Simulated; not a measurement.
# LiNbO₂: clamped-ion strain scan

Level of theory: DFT r2SCAN, scalar-relativistic, plane waves, PAW. Cutoff 500 eV, Γ-centred 12×12×4 k-points, Gaussian smearing of 0.05 eV. No spin polarisation. Energies are free energies at this smearing, counted from the undisturbed cell; pressure is positive in compression.

Reference structure (relaxed at this level; it needn't be the usual structure):

```
Li Nb O
1.0
     2.90335    0.00000    0.00000
    -1.45168    2.51438    0.00000
     0.00000    0.00000   10.43531
Li Nb O
2 2 4
Direct
  0.00000 0.00000 0.00000
  0.00000 0.00000 0.50000
  0.33333 0.66667 0.75000
  0.66667 0.33333 0.25000
  0.33333 0.66667 0.12318
  0.66667 0.33333 0.62318
  0.33333 0.66667 0.37682
  0.66667 0.33333 0.87682
```

The cell is strained by ε times the Voigt pattern (0, 0, 0, 0, 0, 1) (xx, yy, zz, yz, xz, xy; engineering shear) with fractional coordinates fixed.

```tsv
ε	ΔE (meV/atom)
-0.1500	112.1
-0.0750	28.2
0.0000	0.0
0.0187	1.8
0.0375	7.1
0.0562	15.9
0.0937	44.0
0.1125	63.3
0.1312	85.9
```

**Question.** Predict the gap on the mesh (eV) at each point.

**Answer.**
```csv
ε,gap on the mesh (eV)
-0.1500,1.21
-0.0750,1.39
0.0000,1.84
0.0187,1.71
0.0375,1.59
0.0562,1.49
0.0937,1.32
0.1125,1.26
0.1312,1.22
```

Timing: 9 of the runs behind this (r2SCAN single point; inputs of 8 atoms) needed 15 to 19 s of wall time each (median 16 s), on 2 threads of Intel Xeon 6975P-C (Granite Rapids) or Intel Xeon Platinum 8259CL (Skylake/Cascade Lake). The hosts were shared with other jobs. The program was a development build.
